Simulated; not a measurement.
# Review of an SCF result for Li₂CuO₂

Li₂CuO₂ is taken as an experimental structure (space group Immm), 5 atoms in the cell. Source: COD entry 1006072, which need not be the ambient phase.

The calculation used DFT, HSE06, PAW, plane waves, scalar-relativistic.

```yaml
crystal:
  lattice:
    - [-1.43011, 1.82724, 4.6887]
    - [1.43011, -1.82724, 4.6887]
    - [1.43011, 1.82724, -4.6887]
  atoms:
    - { symbol: Li, position: [0.7869, 0.2869, 0.5] }
    - { symbol: Li, position: [0.2131, 0.7131, 0.5] }
    - { symbol: Cu, position: [0.5, 0.0, 0.5], spin: 1.0 }
    - { symbol: O, position: [0.3577, 0.3577, 0.0] }
    - { symbol: O, position: [0.6423, 0.6423, 0.0] }
magnetization:
  spin_polarized: true
hamiltonian:
  xc: hse06
  pseudopotentials: { kind: paw }
basis:
  ecutwfc: 420
kpoints:
  mp_grid: { grid: [3, 4, 4] }
scf:
  occupations: { method: fermi_dirac, width: 0.03 }
  lower_state_search: "off"
output:
  forces: true
  stress: true
  write_density: true
  write_potential: true
  elf: true
  volumetric_format: npy
```

Launched as:
```sh
dft run input.yaml --threads 4 --pin off --max-ram 10240MiB --backend cpu --events-out ev --progress --plain --runs-dir out
```

It took 23 s on 4 threads of Intel(R) Xeon(R) 6975P-C (Granite Rapids) (shared host), peak memory 1.1 GiB.

The end of the output:

```
SCF 4 converged in 6 iterations: F = -8170.472951 eV  dr2 = 6.38e-12
  Residual-converged pass: ⟨swp⟩=3.0  Hψ=2433  notcnv=0  max |occ|·‖R‖ = 2.7e-7 eV (tolerance 2.7e-7 eV)  dr2=6.00e-12  dr2_m=1.74e-11  dr2_onsite=7.76e-12  max |Δocc| = 0.0e0
hybrid outer 3: dexx = +3.065e-8 eV, tail = 6.90e-10 eV, Δε = 5.71e-4 eV (about 2.51e-5 eV left of the loop's levels), ΔF = 6.04e-5 eV/Å (tail 4.52e-5)
this state was not tested for a lower state beside it, because the functional holds exact exchange (a hybrid, or Hartree-Fock), whose exchange loop this test does not read (fock_operator); [...]
hybrid SCF converged: 3 outer / 21 inner (+21 warm-up), last move |dexx| = 3.06e-8 eV, tail = 6.90e-10 eV
Magnetization: 1.0000 μB (19.0000 up, 18.0000 down)
Absolute magnetization: 1.1407 μB (∫|ρ↑−ρ↓|, with the PAW one-centre terms)
Spin contamination: 0.0038 ħ² per cell (⟨S²⟩ above its minimum at these occupations)
Per-site moments (μB) at R_I (Å): [(0.0032, 0.8019), (0.0032, 0.8019), (0.7083, 0.8068), (0.1521, 0.8019), (0.1521, 0.8019)]
Free energy (F): -8170.472951 eV
Frozen-core exchange: fock
Harris-Foulkes:  -8170.472951 eV  (|F-HF|=3.64e-12)
Internal energy: -8170.472951 eV  (E = F + TS)
E sigma→0 (E₀):  -8170.472951 eV
Fermi energy:    7.210389 eV
--- Forces (eV/Å), atoms counted from 1 ---
  atom   1  Li    -0.00001271     0.00004195    -0.05907401
  atom   2  Li     0.00001271    -0.00004195     0.05907401
  atom   3  Cu     0.00000000     0.00000000     0.00000000
  atom   4  O      0.00004976    -0.00006186    -0.00401038
  atom   5  O     -0.00004976     0.00006186     0.00401038
--- Stress (GPa, compression-positive) ---
       -0.842022       0.000010       0.000676
        0.000010      -0.663646       0.001151
        0.000676       0.001151      -1.331312
  P = ⅓ Tr σ = -0.9457 GPa (-9.457 kbar)
  guard bands above this table: 3 of the run's 24 bands. The solve was not asked for them (output.publish_guard_bands: true or output.eigenvalues: true publishes all)
```

The mesh is coarse, so energy differences (and at times their sign) aren't converged. The mesh has less symmetry than the lattice, which lowers the symmetry of the run.

Pressures are approximate, as the exchange loop's threshold is loose for stress. With one magnetic atom in the cell its copies can only be parallel; orders in a larger cell may lie lower.

Site moments are taken inside atomic spheres and don't add up to the total.

Task: Would you trust this as the ground state? If a lower solution is known, describe it.

Result: No lower state turned up: it is the lowest of 2 states reached by 7 converged runs, and the next lies 181 meV/atom higher (non-magnetic (no spin polarisation), no gap on the k-mesh). That doesn't prove a ground state. Only collinear orders within this cell were tried; the true ground state may need a larger cell.
